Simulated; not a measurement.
# Review of an SCF result for TlCrS2

The cell (8 atoms) is TlCrS2 as an experimental structure (space group R3m, primitive cell doubled). Sizeable forces remain on the atoms, so the positions aren't those of the computed minimum. Source: COD entry 1530653; it may be a high-temperature, high-pressure or metastable form.

These are results of an electronic-structure code, DFT, PBE+U, PAW, plane waves, scalar-relativistic, not measurements.

```yaml
crystal:
  lattice:
    - [1.76900046, 1.02133289, 7.30667]
    - [-1.76900046, 1.02133289, 7.30667]
    - [0.0, -4.08533157, 14.61334]
  atoms:
    - { symbol: Tl, position: [0.8333, 0.8333, 0.41665] }
    - { symbol: Tl, position: [0.8333, 0.8333, 0.91665] }
    - { symbol: S, position: [0.61, 0.61, 0.305] }
    - { symbol: S, position: [0.61, 0.61, 0.805] }
    - { symbol: Cr, position: [0.0, 0.0, 0.0], spin: 3.0 }
    - { symbol: Cr, position: [0.0, 0.0, 0.5], spin: -3.0 }
    - { symbol: S, position: [0.39, 0.39, 0.195] }
    - { symbol: S, position: [0.39, 0.39, 0.695] }
magnetization:
  spin_polarized: true
hamiltonian:
  xc: pbe
  pseudopotentials: { kind: paw }
  hubbard: { sites: [{ species: Cr, l: d, u_eff: 4.8 }] }
basis:
  ecutwfc: 420
kpoints:
  mp_grid: { grid: [6, 6, 3] }
scf:
  occupations: { method: fermi_dirac, width: 0.02 }
  lower_state_search: "off"
output:
  forces: true
  stress: true
```

Wall time and machine: 24 s on 2 threads of Arm Neoverse V1 (shared host), peak memory 0.99 GiB.

The end of the output:

```
SCF converged after 11 iterations
Magnetization: 0.0000 μB (39.0000 up, 39.0000 down)
Absolute magnetization: 7.4279 μB (∫|ρ↑−ρ↓|, with the PAW one-centre terms)
Spin contamination: 3.3511 ħ² per cell (⟨S²⟩ above its minimum at these occupations)
Per-site moments (μB) at R_I (Å): [(-0.0181, 1.3033), (0.0181, 1.3033), (0.0415, 0.9861), (-0.0415, 0.9861), (2.9412, 0.9861), (-2.9412, 0.9861), (-0.0465, 0.9861), (0.0465, 0.9861)]
Free energy (F): -33250.887764 eV
Harris-Foulkes:  -33250.887764 eV  (|F-HF|=4.08e-8)
Internal energy: -33250.887665 eV  (E = F + TS)
E sigma→0 (E₀):  -33250.887715 eV
Entropy (-TS):   -0.000099 eV (-0.012 meV/atom)
Fermi energy:    10.092179 eV
--- Forces (eV/Å), atoms counted from 1 ---
  atom   1  Tl    -0.00000000     0.00245253    -0.02518986
  atom   2  Tl    -0.00000000     0.00245253    -0.02518986
  atom   3  S     -0.00000000    -0.04570274    -0.94243402
  atom   4  S     -0.00000000    -0.04570274    -0.94243402
  atom   5  Cr     0.00000000    -0.01285692     0.07370119
  atom   6  Cr     0.00000000    -0.01285692     0.07370119
  atom   7  S      0.00000000     0.05610742     0.89392004
  atom   8  S      0.00000000     0.05610742     0.89392004
--- Stress (GPa, compression-positive) ---
        8.519241       0.000000       0.000000
        0.000000       8.043825       0.230802
        0.000000       0.230807       7.146952
  P = ⅓ Tr σ = 7.9033 GPa (79.033 kbar)
```

The mesh is too coarse to rank close states of a metal with certainty: differences of some tens of meV/atom may change, at times in sign.

A static U favours moments and orbital order; the result depends on U and need not be the measured state.

Site moments are taken inside atomic spheres and don't add up to the total.

Eigenvalues of the Hubbard occupation matrices: Cr5 up 0.51 0.54 0.99 0.99 0.99, down 0.05 0.05 0.06 0.25 0.26; Cr6 up 0.05 0.05 0.06 0.25 0.26, down 0.51 0.54 0.99 0.99 0.99.

**Question.** Has the SCF ended in the lowest solution? If not, by how much is it too high?

**Answer.** No, on this mesh. A state 16.1 meV/atom (0.129 eV per cell) lower exists in this cell: ferromagnetic with opposed moments on main-group atoms, site moments Cr5 3.01, Cr6 3.01 μB, total 6.01 μB per cell, no gap on the k-mesh. It was reached from: parallel moments, default search for lower states [Cr5 3.00, Cr6 3.00 μB]; spin on, no moments given (the program may seed its own), plain SCF. Its occupation eigenvalues are Cr5 up 0.55 0.55 0.99 0.99 0.99, down 0.05 0.05 0.05 0.24 0.24; Cr6 up 0.55 0.55 0.99 0.99 0.99, down 0.05 0.05 0.05 0.24 0.24. The wrong state matters: forces differ by up to 0.11 eV/Å (largest force 0.87 there, 0.94 eV/Å here). This multiple of the primitive cell fits some opposed orders; other multiples fit others. Only collinear orders within this cell were tried; the true ground state may need a larger cell.
